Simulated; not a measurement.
The cell is COD entry 9008916, as deposited and not checked against the literature; nothing was relaxed. The listed cell was then made from it by scaling, straining or moving an atom.

An input for TeRh: DFT, PBEsol, all-electron PAW with datasets made for the crystal, scalar-relativistic.

Command: `dft run input.yaml --threads 1 --pin off --max-ram 4096MiB --backend cpu --events-out ev --progress --plain --runs-dir out` The run took 6.7 s on 1 thread of AMD EPYC 9R45 96-Core Processor (Zen 5), on a shared host, peak memory 0.74 GiB.

```yaml
crystal:
  lattice:
    - [3.9085479964, 0.0, 0.0]
    - [-1.9542739982, 3.3849018568, 0.0]
    - [0.0, 0.0, 5.5444573753]
  atoms:
    - { symbol: Te, position: [0.3333333333, 0.6666666667, 0.25] }
    - { symbol: Te, position: [0.6666666667, 0.3333333333, 0.75] }
    - { symbol: Rh, position: [0.0, 0.0, 0.0] }
    - { symbol: Rh, position: [0.0, 0.0, 0.5] }
kpoints:
  mp_grid: { grid: [10, 10, 6] }
scf:
  occupations: { method: fermi_dirac, width: 0.05 }
hamiltonian:
  xc: pbesol
  pseudopotentials: { kind: all_electron, datasets: crystal }
output:
  forces: true
  stress: true
  eigenvalues: true
  efg: { contact_densities: true }
```

The results part of the log:

```
SCF 1 converged in 10 iterations: F = -629859.400462 eV  dr2 = 9.93e-9
  Residual-converged pass: ⟨swp⟩=3.4  Hψ=2805  notcnv=0  max |occ|·‖R‖ = 6.6e-6 eV (tolerance 6.7e-6 eV)  dr2=9.98e-9  dr2_onsite=4.13e-9  max |Δocc| = 1.2e-9
  greatest PAW one-centre occupation: 0.822 electrons in one spin orbital (limit 2), on the Rh atom at site 3 (counted from 0), in its partial waves of l = 2
SCF converged after 10 iterations
Free energy (F): -629859.400462 eV
Harris-Foulkes:  -629859.400462 eV  (|F-HF|=2.68e-9)
Internal energy: -629859.383273 eV  (E = F + TS)
E sigma→0 (E₀):  -629859.391868 eV
Entropy (-TS):   -0.017189 eV (-4.297 meV/atom)
Past the cutoff: the bands carry plane waves up to 1.75 times it, of which those up to 1.5 times it add -0.000159 eV an atom, each by itself; the spheres take 0.000146 eV an atom off the energy for waves past 1.75 times it
By the cutoff:   a pressure is off by up to 0.006 GPa (1.2 times the spheres' own share and the shells' term, over an atom's volume, and 0.004 GPa: a bound that held against runs at twice the plane waves)
Past the cutoffs: a stress includes 0.0016 GPa for waves and charges beyond them, in addition to the slope of what the spheres take
In the spheres:  the bands' charges fall short by 2.9e-7 e at most (sound up to 1e-3), those of shells solved beside the bands by 5.9e-7 e (sound up to 5e-4)
Fermi energy:    20.706444 eV
--- Per-component energies (eV) ---
  The terms above E_closure are by the made datasets' own strengths, without shells solved beside the bands.
--- Forces (eV/Å), atoms counted from 1 ---
  atom   1  Te     0.00000000     0.00000000     0.00000000
  atom   2  Te     0.00000000    -0.00000000     0.00000000
  atom   3  Rh     0.00000000    -0.00000000    -0.00000000
  atom   4  Rh     0.00000000     0.00000000     0.00000000
  max |Σ_I F_I| component: 3.70e-17 eV/Å
--- Stress (GPa, compression-positive) ---
       10.907440      -0.000000       0.000000
        0.000000      10.907440      -0.000000
        0.000000      -0.000000       8.852643
  P = ⅓ Tr σ = 10.2225 GPa (102.225 kbar)
  It holds what live shells' own plane waves past their cutoff add
--- PAW observables at the nuclei: V_zz in 10²¹ V/m², potentials from the cell's mean, atoms counted from 1 ---
  atom   1  Te V_zz =    +4.847425   η = 0.0000   by run symmetry: allowed
            electrostatic potential = -8654.326969 V   contact ρ = 1466464.934643 e/Å³
  atom   2  Te V_zz =    +4.847425   η = 0.0000   by run symmetry: allowed
            electrostatic potential = -8654.326969 V   contact ρ = 1466464.934643 e/Å³
  atom   3  Rh V_zz =    +0.979752   η = 0.0000   by run symmetry: allowed
            electrostatic potential = -7024.266312 V   contact ρ = 788676.536144 e/Å³
  atom   4  Rh V_zz =    +0.979752   η = 0.0000   by run symmetry: allowed
            electrostatic potential = -7024.266312 V   contact ρ = 788676.536144 e/Å³
--- Band table (eV; the first three rows and the last of 56) ---
  k-point 0: bands = ["6.0412", "8.9807", "13.0627", "14.7065", "14.7065", "16.0043", "17.0789", "17.0789", "17.7083", "17.7083", "19.1841", "19.1841", "19.6758", "19.6758", "21.1878", "21.6682", "23.0563", "24.0447", "24.0447"]
  k-point 1: bands = ["6.1666", "8.6115", "13.5814", "14.8268", "14.8268", "16.1260", "17.1739", "17.1739", "17.2811", "17.2811", "18.8032", "18.8032", "20.4134", "20.4134", "20.5860", "21.0315", "23.5792", "23.8812", "23.8812"]
  k-point 2: bands = ["6.5348", "7.8621", "14.7304", "15.1816", "15.1816", "16.3129", "16.4905", "16.4905", "17.4468", "17.4468", "18.3380", "18.3380", "19.5395", "19.9921", "21.5084", "21.5084", "23.3802", "23.3802", "24.4908"]
  k-point 55: bands = ["8.2640", "8.2640", "13.9534", "13.9534", "15.0448", "15.0448", "15.9896", "15.9896", "17.9094", "17.9094", "18.1885", "18.1885", "19.0411", "19.0411", "19.6337", "19.6337", "23.7678", "23.7678", "26.2726"]
```
